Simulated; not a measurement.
## GaP under changes of volume

One of the cells (20.236 Å³/atom); the others are scaled copies at fixed shape and fractional positions:

```
Ga P
1.0
     3.84172    0.00000    0.00000
    -1.92086    3.32703    0.00000
     0.00000    0.00000    6.33293
Ga P
2 2
Cartesian
  0.0000 2.2180 0.0003
  1.9209 1.1090 3.1668
  0.0000 2.2180 2.3682
  1.9209 1.1090 5.5346
```

Measurements of this composition are mostly on another form, of space group No. 216.

| Quantity | Value |
| --- | --- |
| Program | unnamed code |
| Functional | LDA |
| Potentials or basis | all-electron LAPW, scalar-relativistic |
| Cutoff | 255 eV (chosen from the basis error) |
| Basis error allowed | 0.002 eV/atom |
| k mesh | 8 × 8 × 4 |
| Occupations | fermi-dirac, width 0.05 eV |
| Spin | no spin polarisation |

```csv
volume (Å³/atom),energy over the lowest point (meV/atom),pressure (GPa),gap on the mesh (eV),largest force (eV/Å)
19.022,4.35,2.8,1.28,0.015
19.427,0.00,0.7,1.30,0.006
19.831,0.56,-1.1,1.25,0.001
20.236,5.49,-2.7,1.19,0.008
20.641,14.33,-4.2,1.14,0.014
21.046,26.65,-5.5,1.09,0.020
21.450,?,?,?,?
```

Q: What does the run at 21.450 Å³/atom give?

A: Energy over the lowest point 42.08 meV/atom; pressure -6.7 GPa; gap on the mesh 1.05 eV; largest force 0.026 eV/Å.

Worked out: A Birch-Murnaghan fit of order 3 (a polynomial in V^(-2/3)) to the other rows has its minimum at 19.58 Å³/atom with B0 = V·E''(V) = 90 GPa and B' = 4.6 at fixed shape and positions, which overstates the stiffness. It gives 42.03 meV/atom at 21.450 Å³/atom, against the run's 42.08, and -dE/dV = -6.7 GPa, against -6.7. A parabola through the other rows of the gap, of slope -4.41 eV per unit of ln V there, extrapolates to 1.00 eV, against the run's 1.05.

Energies are extrapolated to zero smearing.

A mesh can miss the band edges. Spin-orbit coupling on Ga is left out.

Run times: 7 timed runs behind this (LDA single point; inputs of 4 atoms) took 28 to 31 s of wall time each (median 29 s), on 2 threads of Intel Xeon at 2.5 GHz (Skylake/Cascade Lake). Launch command: `dft run input.yaml --threads 2 --pin off --max-ram 8192MiB --backend cpu --events-out ev --progress --plain --runs-dir out`. The hosts were shared, and the program was a development build.
